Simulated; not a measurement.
A crystal relaxed with r2SCAN in a plane-wave code has space group Pa-3 (No. 205) and a = 5.770 Å.

| atom | site | x | y | z |
| --- | --- | --- | --- | --- |
| Fe | 4a | 0.5000 | 0.5000 | 0.0000 |
| Xx | 8c | 0.1224 | 0.8776 | 0.3776 |

r2SCAN gives an indirect gap of 0.46 eV, from Γ–X (0.85 of the way from Γ) to Γ; the least direct gap is 0.47 eV at Γ. Least and direct gap differ so little that the kind isn't settled. With HSE06 the gap is 1.59 eV and direct, at Γ. With PBE0 the gap is 2.30 eV and direct, at Γ. Meshes: r2SCAN 4×4×4, HSE06 4×4×4, PBE0 4×4×4. r2SCAN's ε∞ is 17.6 in all directions.

Question: Which element is Xx?
A. Se
B. O
C. S
D. Te

Answer: A. Xx is Se: FeSe2 (Pa-3) from a database of computed structures. Around Fe lie 6 Se at 2.40 Å; around Se lie 3 Fe at 2.40 Å and 1 Se at 2.45 Å.

No spin polarisation and no zero-point or thermal motion.

Spin-orbit coupling is left out.

Where an edge lies off the special points, it is a point of the mesh or the k point where a search put PBE's edge or least direct gap, reused for the other functionals, whose own edges may lie a little apart.

The meshes of the hybrids are coarse, so their gaps aren't converged to the digits shown.

For a response run the program warns that the ground state's bands aren't all converged, so ε∞ carries an extra error.

Time and hardware: 7 timed runs behind this (inputs of 12 atoms) took 31 s to 4.1 min of wall time each (median 40 s), on one NVIDIA H100 GPU, with 2 threads of AMD EPYC 7R13 (Zen 3). Among them: r2SCAN single point, 31 s; PBE relaxation, 36 s; r2SCAN relaxation, 40 s; PBE0 single point, 4.1 min. The times give a sense of scale, and aren't a controlled comparison. The hosts were shared, so the times are rough. The program was a development build.
